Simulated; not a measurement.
Write the native input for the program that does the following.

```yaml
Task: single point
Functional: PBEsol
Potentials_or_basis: all-electron LAPW, scalar-relativistic
Cutoff: 386 eV (chosen from the basis error)
Basis_error_allowed: 0.001 eV/atom
k_mesh: 11 × 11 × 11
Occupations: fermi-dirac, width 0.05 eV
Spin: collinear spin, ferromagnetic start
Starting_moments: "[0.0, 3.0, 0.0, 0.0] μB"
```

The system is CrWN2.

```xyz
4
Lattice="1.4285 0.8247 5.3295 -1.4285 0.8247 5.3295 0.0000 -1.6494 5.3295" Properties=species:S:1:pos:R:3 pbc="T T T"
W    -0.0130   -0.0097    0.0135
Cr   -0.0777   -0.0277    2.7052
N    -0.0062   -0.0435   12.0459
N    -0.0053    0.0081    9.2849
```

The cell comes from a database or a generator and needn't be the stable form of this composition.

The cell isn't the ideal one: atoms moved at random, drawn with an rms of 0.05 Å.

These files were run (other wordings do the same):

input.yaml

```yaml
crystal:
  lattice:
    - [1.4284568561, 0.8247199504, 5.3295469576]
    - [-1.4284568561, 0.8247199504, 5.3295469576]
    - [0.0, -1.6494399008, 5.3295469576]
  atoms:
    - { symbol: W, position: [-0.005672, 0.003446, 0.004768] }
    - { symbol: Cr, position: [0.13639, 0.190809, 0.180388], spin: 3.0 }
    - { symbol: "N", position: [0.742441, 0.746802, 0.770973] }
    - { symbol: "N", position: [0.580494, 0.584213, 0.577452] }
kpoints:
  mp_grid: { grid: [11, 11, 11] }
scf:
  occupations: { method: fermi_dirac, width: 0.05 }
hamiltonian:
  xc: pbesol
  pseudopotentials: { kind: all_electron, lapw: { basis_error: 0.001 } }
magnetization:
  spin_polarized: true
output:
  forces: true
  stress: true
  eigenvalues: true
  populations: true
```

Potentials or basis: all-electron LAPW, scalar-relativistic.

Launch:

```console
$ dft run input.yaml --threads 4 --pin off --max-ram 12288MiB --backend cpu --events-out ev --progress --plain --runs-dir out
```

It gave:

```json
{
 "Pressure": "-10.3 GPa",
 "Largest force": "0.810 eV/Å",
 "Band gap on the k mesh": "none (metal or under the smearing width)",
 "Net moment": "1.46 μB per cell",
 "Absolute moment": "1.52 μB per cell",
 "Site moments": "W +0.04; Cr +1.33; N -0.01, +0.00 μB",
 "Loewdin charges": "W +0.88; Cr +0.66; N -0.67, -0.71 e"
}
```

Caveat: a cell with one magnetic atom can't hold antiferromagnetic order, which such compounds often take.

Wall time 16 min on 4 threads of Arm Neoverse V2, with other jobs on the host, peak memory 5.7 GiB.
